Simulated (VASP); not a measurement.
# TiS₂: binding between layers

TiS₂, P-3m1 (no. 164), 3 atoms in the cell. VdW-DF; PAW potentials Ti_sv, S (PBE set).

## Input

INCAR:
```
PREC = Accurate
ENCUT = 520
EDIFF = 1E-6
ISMEAR = 0
SIGMA = 0.02
LREAL = F
LASPH = T
GGA_COMPAT = F
ALGO = Normal
NELM = 150
ISIF = 2
LWAVE = F
LCHARG = F
GGA = RE
LUSE_VDW = T
AGGAC = 0.0
KPAR = 4
```

KPOINTS.step1:
```
k-points
0
Gamma
  6 6 4
```

KPOINTS.step3:
```
k-points
0
Gamma
  6 6 3
```

KPOINTS.step8:
```
k-points
0
Gamma
  6 6 2
```

POSCAR.step1:
```
TiS2
1.0
    3.4120000000      0.0000000000      0.0000000000
   -1.7060000000      2.9548786777      0.0000000000
    0.0000000000      0.0000000000      5.3950000000
Ti S
1 2
Direct
    0.0000000000      0.0000000000      0.0000000000
    0.6666666670      0.3333333330      0.7360982390
    0.3333333330      0.6666666670      0.2639017610
```

POSCAR.step2:
```
TiS2
1.0
    3.4120000000      0.0000000000      0.0000000000
   -1.7060000000      2.9548786777      0.0000000000
    0.0000000000      0.0000000000      5.5450000000
Ti S
1 2
Direct
    0.0000000000      0.0000000000      0.0000000000
    0.6666666670      0.3333333330      0.7432371510
    0.3333333330      0.6666666670      0.2567628490
```

POSCAR.step3:
```
TiS2
1.0
    3.4120000000      0.0000000000      0.0000000000
   -1.7060000000      2.9548786777      0.0000000000
    0.0000000000      0.0000000000      5.6950000000
Ti S
1 2
Direct
    0.0000000000      0.0000000000      0.0000000000
    0.6666666670      0.3333333330      0.7500000000
    0.3333333330      0.6666666670      0.2500000000
```

POSCAR.step4:
```
TiS2
1.0
    3.4120000000      0.0000000000      0.0000000000
   -1.7060000000      2.9548786777      0.0000000000
    0.0000000000      0.0000000000      5.8450000000
Ti S
1 2
Direct
    0.0000000000      0.0000000000      0.0000000000
    0.6666666670      0.3333333330      0.7564157400
    0.3333333330      0.6666666670      0.2435842600
```

POSCAR.step5:
```
TiS2
1.0
    3.4120000000      0.0000000000      0.0000000000
   -1.7060000000      2.9548786777      0.0000000000
    0.0000000000      0.0000000000      5.9950000000
Ti S
1 2
Direct
    0.0000000000      0.0000000000      0.0000000000
    0.6666666670      0.3333333330      0.7625104250
    0.3333333330      0.6666666670      0.2374895750
```

POSCAR.step6:
```
TiS2
1.0
    3.4120000000      0.0000000000      0.0000000000
   -1.7060000000      2.9548786777      0.0000000000
    0.0000000000      0.0000000000      6.2950000000
Ti S
1 2
Direct
    0.0000000000      0.0000000000      0.0000000000
    0.6666666670      0.3333333330      0.7738284350
    0.3333333330      0.6666666670      0.2261715650
```

POSCAR.step7:
```
TiS2
1.0
    3.4120000000      0.0000000000      0.0000000000
   -1.7060000000      2.9548786777      0.0000000000
    0.0000000000      0.0000000000      6.8950000000
Ti S
1 2
Direct
    0.0000000000      0.0000000000      0.0000000000
    0.6666666670      0.3333333330      0.7935097900
    0.3333333330      0.6666666670      0.2064902100
```

POSCAR.step8:
```
TiS2
1.0
    3.4120000000      0.0000000000      0.0000000000
   -1.7060000000      2.9548786777      0.0000000000
    0.0000000000      0.0000000000      8.6950000000
Ti S
1 2
Direct
    0.0000000000      0.0000000000      0.0000000000
    0.6666666670      0.3333333330      0.8362564690
    0.3333333330      0.6666666670      0.1637435310
```

POSCAR.step9:
```
TiS2
1.0
    3.4120000000      0.0000000000      0.0000000000
   -1.7060000000      2.9548786777      0.0000000000
    0.0000000000      0.0000000000     13.6950000000
Ti S
1 2
Direct
    0.0000000000      0.0000000000      0.0000000000
    0.6666666670      0.3333333330      0.8960387000
    0.3333333330      0.6666666670      0.1039613000
```

Commands (each step's output is kept before the next begins):
```
cat potpaw_PBE.64/Ti_sv/POTCAR potpaw_PBE.64/S/POTCAR > POTCAR
cp KPOINTS.step1 KPOINTS
cp POSCAR.step1 POSCAR
mpirun -np 4 vasp_std > vasp.out
rm WAVECAR CHG
cp POSCAR.step2 POSCAR
mpirun -np 4 vasp_std > vasp.out
rm WAVECAR CHG
cp KPOINTS.step3 KPOINTS
cp POSCAR.step3 POSCAR
mpirun -np 4 vasp_std > vasp.out
rm WAVECAR CHG
cp POSCAR.step4 POSCAR
mpirun -np 4 vasp_std > vasp.out
rm WAVECAR CHG
cp POSCAR.step5 POSCAR
mpirun -np 4 vasp_std > vasp.out
rm WAVECAR CHG
cp POSCAR.step6 POSCAR
mpirun -np 4 vasp_std > vasp.out
rm WAVECAR CHG
cp POSCAR.step7 POSCAR
mpirun -np 4 vasp_std > vasp.out
rm WAVECAR CHG
cp KPOINTS.step8 KPOINTS
cp POSCAR.step8 POSCAR
mpirun -np 4 vasp_std > vasp.out
rm WAVECAR CHG
cp POSCAR.step9 POSCAR
mpirun -np 4 vasp_std > vasp.out
```

## Result

- Binding energy, rigid layers (meV/Å²): 18
- Best gap between layers (Å): 3.3

Rigid layers pulled apart:

| Gap (Å) | Energy (meV/Å² a gap) |
|---|---|
| 2.55 | -5.03 |
| 2.70 | -11.10 |
| 2.85 | -14.49 |
| 3.00 | -16.81 |
| 3.15 | -17.94 |
| 3.45 | -17.94 |
| 4.05 | -14.15 |
| 5.85 | -3.94 |
| 10.85 | 0.00 |

VASP 6.6.1 took 1226 s on 4 cores (Intel Xeon Platinum 8259CL @ 2.50GHz (Skylake/Cascade Lake)), a shared host.
